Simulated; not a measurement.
# Zone-centre phonons of ScB2 at 10 GPa: input and output

These are results of DFT PBEsol, scalar-relativistic, plane waves, PAW, not measurements.

Launched with:
```bash
dft run input.yaml --threads 1 --pin off --max-ram 3072MiB --backend cpu --events-out ev --progress --plain --runs-dir out
```

Input (bare energies are in eV):
```yaml
crystal:
  lattice:
    - [3.0821924832, 0.0, 0.0]
    - [-1.5410962416, 2.6692569898, 0.0]
    - [0.0, 0.0, 3.424209685]
  atoms:
    - { symbol: Sc, position: [0.0, 0.0, 0.0] }
    - { symbol: B, position: [0.3333333333, 0.6666666667, 0.5] }
    - { symbol: B, position: [0.6666666667, 0.3333333333, 0.5] }
basis:
  ecutwfc: 420
kpoints:
  mp_grid: { grid: [18, 18, 12] }
hamiltonian:
  xc: pbesol
scf:
  occupations: { method: fermi_dirac, width: 0.15 }
output:
  eigenvalues: true
phonons:
  method: dfpt
  eigenvectors: true
```

Results section of the output:
```
--- Phonons (Γ-DFPT): 4 representative perturbations + reference, on 637 of 3888 k-points (Σ response iterations 12) ---
  k mesh reduced under 4 symmetry operations, with k and −k counted as one. Each operation leaves every solved displacement unchanged or reverses it
  ASR residual: 2.910e-4 → 0.000e0 eV/Å²; symmetrization residual: 1.192e-6 eV/Å²
  ASR residual per site (eV/Å²): 2.91e-4 7.05e-6 7.05e-6
  Γ frequencies (cm⁻¹): 0.00 0.00 0.00 452.79 452.79 474.76 638.44 829.23 829.23
  non-analytic LO–TO correction: not included (Born effective charges unavailable; polar crystals: no LO–TO splitting at Γ)
```

The run took 70 s on 1 thread of Arm Neoverse V2, on a shared host, peak memory 1.1 GiB.

In a metal, frequencies and elastic constants depend on the k mesh and the smearing, soft modes and shear constants most. Other phases may be more stable at this pressure.